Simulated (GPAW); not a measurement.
# TaS2 (P6_3/mmc) in GPAW: single point with PBE

Aim: the single point of TaS2 with PBE.

Everything below comes from runs of GPAW 26.7.0. Logs are shortened: lines on timing, memory, paths and dates and some standing lists are left out, and cuts for length are marked. The log counts tension as positive stress, the text compression.

## Step 1: Starting point

The structure is hexagonal, space group P6_3/mmc (No. 194). Conventional cell: a = 3.339 Å, b = 3.339 Å, c = 12.551 Å, α = 90.00°, β = 90.00°, γ = 120.00°. Ta (site symmetry -6m2) is surrounded by 6 S at 2.47 Å. S (site symmetry 3m) is surrounded by 3 Ta at 2.47 Å.

The cell is a database's computed one.

## Step 2: Single point, PBE

run.py reads:

```python
from ase.dft.bandgap import bandgap
from ase.io import write
from ase.spacegroup import crystal
from ase.units import GPa
from gpaw import GPAW, PW

# Ta 2b
# S 4f
atoms = crystal(['Ta', 'S'],
                basis=[[0.0, 0.0, 0.75],
                       [0.3333333333, 0.6666666667, 0.37346722]],
                spacegroup=194, setting=1,  # P6_3/mmc
                cellpar=[3.33852022, 3.33852022, 12.55107349, 90.0, 90.0, 120.0],
                primitive_cell=True)

calc = GPAW(mode=PW(250),
            xc='PBE',
            kpts={'size': (6, 6, 2), 'gamma': True},
            occupations={'name': 'fermi-dirac', 'width': 0.05},
            nbands=45,
            convergence={'density': 1e-05, 'energy': 1e-05},
            maxiter=50,
            txt='gpaw.txt')
atoms.calc = calc
energy = atoms.get_potential_energy()
forces = atoms.get_forces()
stress = atoms.get_stress()
calc.write('gs.gpw')
write('result.traj', atoms)
print(f'Energy: {energy:.6f} eV')
print('Forces (eV/A):')
print(forces.round(4))
print('Stress (GPa):', (stress / GPa).round(3))
print('Fermi level:', round(calc.get_fermi_level(), 4), 'eV')
print(f'Gap: {bandgap(calc)[0]:.4f} eV, direct: {bandgap(calc, direct=True)[0]:.4f} eV')
```

Potentials or basis: GPAW PAW data sets (gpaw-data 1.2.1), pw.

Launch:

```sh
> OMP_NUM_THREADS=1 python run.py
```

gpaw.txt:

```text
__  _  _
 | _ |_)|_||  |
 |__||  | ||/\| - 26.7.0

Input parameters:
  mode=PW(ecut=250.0),
  convergence={'density': 1e-05, 'energy': 1e-05},
  kpts=MonkhorstPack(size=(6, 6, 2), gamma=True),
  maxiter=50,
  nbands=45,
  occupations=Occupations(name='fermi-dirac', width=0.05),
  xc=XC(name='PBE')

Diagonalizing LCAO Hamiltonian
Converting LCAO to pw mode

            S

       Ta
            S

         S

       Ta
         S

Atoms  # Å, Bohr magnetons
|   | symbol |         x |        y |         z |    initial magnetic moments |
|---|--------|-----------|----------|-----------|-----------------------------|
| 0 |     Ta |  0.000000 | 0.000000 |  9.413305 | ( 0.0000,  0.0000,  0.0000) |
| 1 |     Ta |  0.000000 | 0.000000 |  3.137768 | ( 0.0000,  0.0000,  0.0000) |
| 2 |      S | -0.000000 | 1.927496 |  4.687415 | ( 0.0000,  0.0000,  0.0000) |
| 3 |      S |  1.669260 | 0.963748 | 10.962951 | ( 0.0000,  0.0000,  0.0000) |
| 4 |      S |  1.669260 | 0.963748 |  7.863659 | ( 0.0000,  0.0000,  0.0000) |
| 5 |      S | -0.000000 | 1.927496 |  1.588122 | ( 0.0000,  0.0000,  0.0000) |

Unit cell  # Å
| periodic |         x |        y |         z |   lengths |     angles |
|----------|-----------|----------|-----------|-----------|------------|
|      yes |  3.338520 | 0.000000 |  0.000000 |  3.338520 |  90.000000 |
|      yes | -1.669260 | 2.891243 |  0.000000 |  3.338520 |  90.000000 |
|      yes |  0.000000 | 0.000000 | 12.551073 | 12.551073 | 120.000000 |

Number of symmetries: 12
Symmetry operations  # r_c * U_cc + t_c -> r_c
|    | kind |            matrix            |
|----|------|------------------------------|
|  0 |  σ   |  1, 1, 0,  0,-1, 0,  0, 0, 1 |
|  1 |  S6  |  1, 1, 0, -1, 0, 0,  0, 0,-1 |
|  2 |  E   |  1, 0, 0,  0, 1, 0,  0, 0, 1 |
|  3 |  C2  |  1, 0, 0, -1,-1, 0,  0, 0,-1 |
|  4 |  C2  |  0, 1, 0,  1, 0, 0,  0, 0,-1 |
|  5 |  C3  |  0, 1, 0, -1,-1, 0,  0, 0, 1 |
|  6 |  S6  |  0,-1, 0,  1, 1, 0,  0, 0,-1 |
|  7 |  σ   |  0,-1, 0, -1, 0, 0,  0, 0, 1 |
|  8 |  σ   | -1, 0, 0,  1, 1, 0,  0, 0, 1 |
|  9 |  i   | -1, 0, 0,  0,-1, 0,  0, 0,-1 |
| 10 |  C3  | -1,-1, 0,  1, 0, 0,  0, 0, 1 |
| 11 |  C2  | -1,-1, 0,  0, 1, 0,  0, 0,-1 |

BZ-sampling:
  Number of BZ points: 72
  Number of IBZ points: 14

  Monkhorst-Pack size: [6, 6, 2]
  Monkhorst-Pack shift: [0.08333333333333333, 0.08333333333333333, 0.25]

K-points  # in reciprocal-cell coordinates
|     |                                coordinates |     weight |
|-----|--------------------------------------------|------------|
|   0 | (  0.00000000,   0.00000000,   0.00000000) | 0.01388889 |
|   1 | (  0.00000000,   0.00000000,   0.50000000) | 0.01388889 |
|   2 | (  0.16666667,   0.00000000,   0.00000000) | 0.08333333 |
|   3 | (  0.16666667,   0.00000000,   0.50000000) | 0.08333333 |
|   4 | (  0.33333333,  -0.16666667,   0.00000000) | 0.08333333 |
|   5 | (  0.33333333,  -0.16666667,   0.50000000) | 0.08333333 |
|   6 | (  0.33333333,   0.00000000,   0.00000000) | 0.08333333 |
|   7 | (  0.33333333,   0.00000000,   0.50000000) | 0.08333333 |
|   8 | (  0.33333333,   0.33333333,   0.00000000) | 0.02777778 |
|   9 | (  0.33333333,   0.33333333,   0.50000000) | 0.02777778 |
| ... |                                            |            |
|  13 | (  0.50000000,   0.50000000,   0.50000000) | 0.04166667 |

Plane wave coefficients: 1119
Cutoff: 250.0 eV

Spin-components: 1 (collinear spins)
Bands:           45
Projectors:      32
Spin-degeneracy: 2
Datatype:        complex128

Parallelization:
  kpt:    1
  domain: 1
  band:   1

Density:
  Valence electrons: 50.0
  Components: 1
  Grid points: [14 14 48]
  Charge: 0.0  # |e|

Potential:
  Grid points: [14 14 48]

species:
  Ta:
    name:    Tantalum
    Z:       73.0
    valence: 13
    core:    60
    charge:  0.0  # [|e|]
    compensation charges:
      type: gauss
      rc: 0.42  # [Å]
      lmax: 2
    cutoffs:
      filter: 2.36  # [Å]
      core: 3.45  # [Å]
    projectors
    | kind |    occ | energy [eV] | rcut [Å] |
    |------|--------|-------------|----------|
    |   5s |  2.000 |     -72.790 |    1.365 |
    |   6s |  2.000 |      -5.429 |    1.365 |
    |   5p |  6.000 |     -39.427 |    1.349 |
    |   6p |  0.000 |      -1.396 |    1.349 |
    |   5d |  3.000 |      -3.603 |    1.307 |
    |    d |        |      23.609 |    1.307 |

    Using partial waves for Ta as LCAO basis

  S:
    name:    Sulfur
    Z:       16.0
    valence: 6
    core:    10
    charge:  0.0  # [|e|]
    compensation charges:
      type: gauss
      rc: 0.24  # [Å]
      lmax: 2
    cutoffs:
      filter: 1.77  # [Å]
      core: 1.66  # [Å]
    projectors
    | kind |    occ | energy [eV] | rcut [Å] |
    |------|--------|-------------|----------|
    |   3s |  2.000 |     -17.254 |    0.974 |
    |   3p |  4.000 |      -7.008 |    0.979 |
    |    s |        |       9.957 |    0.974 |
    |    p |        |      20.203 |    0.979 |
    |    d |        |       0.000 |    0.900 |

    Using partial waves for S as LCAO basis

Reference energy: -891775.362392  # eV

eigensolver:
  PPCG
  Converge bands: occupied
  niter=2

density mixing:
  MSR1-Mixer
  Pratt-step length: 0.05
  Maximum mixing coefficient: 0.75
  Old densities: 10
  SVD Regularization: 0.005
  Good broyden scale: 1.0
  Trust region scale: 1.0
  Backstep threshold: 4.0
  History deletion threshold: 6.0
  Fourier metric: weight=20.0, sigma=0.015

occupation numbers:
  Fermi-Dirac:
    width: 0.0500  # eV

poisson solver:
  ecut: 2000.0  # eV

xc functional:
  name: PBE with 2 nearest neighbor stencil

convergence criteria:
- Maximum integral of absolute [dens]ity change: 1e-05 electrons / valence electron
- Maximum [total energy] change in last 3 cyles: 1e-05 eV / valence electron
- Maximum integral of absolute [eigenst]ate change: 4e-08 eV^2 / valence electron
maximum number of iterations: 50

SCF iterations
|iter     | |      energy | eigst |  dens |
|---------|-|-------------|-------|-------|
|iter:   1| |  -42.798254 | +0.18 |       |
|iter:   2| |  -42.776163 | -1.47 | -1.11 |
|iter:   3| |  -42.195205 | -1.33 | -1.17 |
|iter:   4| |  -42.013164 | -2.07 | -1.41 |
|iter:   5| |  -41.944484 | -2.28 | -1.71 |
|iter:   6| |  -42.005209 | -2.89 | -2.09 |
|iter:   7| |  -41.939628 | -3.23 | -1.96 |
|iter:   8| |  -41.939681 | -4.85 | -2.92 |
|iter:   9| |  -41.939691c| -6.10 | -3.49 |
|iter:  10| |  -41.939693c| -7.33 | -4.28 |
|iter:  11| |  -41.939693c| -8.13c| -4.81 |
|iter:  12| |  -41.939692c| -8.82c| -5.30c|

Converged in 12 steps
Energy contributions relative to reference atoms: (reference = -891775.362392)

Energy contributions:
  Kinetic:          41.916332
  Coulomb:         -46.227587
  Zero:              0.378511
  External:          0.000000
  Xc:              -37.978342
  Entropy:          -0.057214
  Spinorbit:         0.000000
  ----------------------------
  Free energy:     -41.968300
  Extrapolated:    -41.939692

dipole moment: (-11.987624, -20.763174, -0.000012)  # |e|*Ang

Fermi level: 6.515
Eigenvalues  # (at kpt = [0.000, 0.000, 0.000])
| band index |      eig [eV] | occ [0-2] |
|------------|---------------|-----------|
|          0 |       -61.372 |     2.000 |
|        ... |               |           |
|         16 |         4.003 |     2.000 |
|         17 |         4.003 |     2.000 |
|         18 |         4.172 |     2.000 |
|         19 |         5.130 |     2.000 |
|         20 |         5.130 |     2.000 |
|         21 |         5.151 |     2.000 |
[... 8 lines left out ...]
|         30 |         9.839 |     0.000 |
|         31 |         9.839 |     0.000 |
|        ... |               |           |
|         44 |        18.358 |     0.000 |

No gap
No difference between direct/indirect transitions

Forces  # eV/Ang
|        x |        y |        z |
|----------|----------|----------|
| -0.00000 |  0.00000 |  0.00000 |  # Ta   0
| -0.00000 | -0.00000 | -0.00000 |  # Ta   1
| -0.00000 |  0.00000 |  0.29486 |  # S    2
|  0.00000 |  0.00000 |  0.29483 |  # S    3
|  0.00000 |  0.00000 | -0.29486 |  # S    4
|  0.00000 |  0.00000 | -0.29483 |  # S    5

Stress tensor  # eV/Ang^3
|        x |         y |         z |
|----------|-----------|-----------|
| 0.003671 |  0.000000 |  0.000000 |
| 0.000000 |  0.003671 | -0.000000 |
| 0.000000 | -0.000000 | -0.012244 |

# Writing to gs.gpw (mode='')
```

stdout:

```text
Energy: -41.939692 eV
Forces (eV/A):
[[-0.      0.      0.    ]
 [-0.     -0.     -0.    ]
 [-0.      0.      0.2949]
 [ 0.      0.      0.2948]
 [ 0.      0.     -0.2949]
 [ 0.      0.     -0.2948]]
Stress (GPa): [ 0.588  0.588 -1.962 -0.     0.     0.   ]
Fermi level: 6.5155 eV
Gap: 0.0000 eV, direct: 0.0000 eV
```

Wall time 15 s (1 thread of Arm Neoverse V2, shared host); peak memory 0.16 GiB.

These settings aren't checked as converged: the numbers below hold their error.

What came out:

```yaml
Free_energy: -41.9683 eV
Pressure: 0.3 GPa
Largest_force: 0.295 eV/Å
Band_gap_on_the_k_mesh: none (metal or under the smearing width)
```

Caveat: the k mesh is coarse (spacing up to 0.36 Å⁻¹), so the values aren't converged; the cutoff is short for stress and forces, so pressures can be off by a GPa or more; this functional lacks dispersion, which binds the layers, so the pressure and a relaxed spacing across them are unreliable.
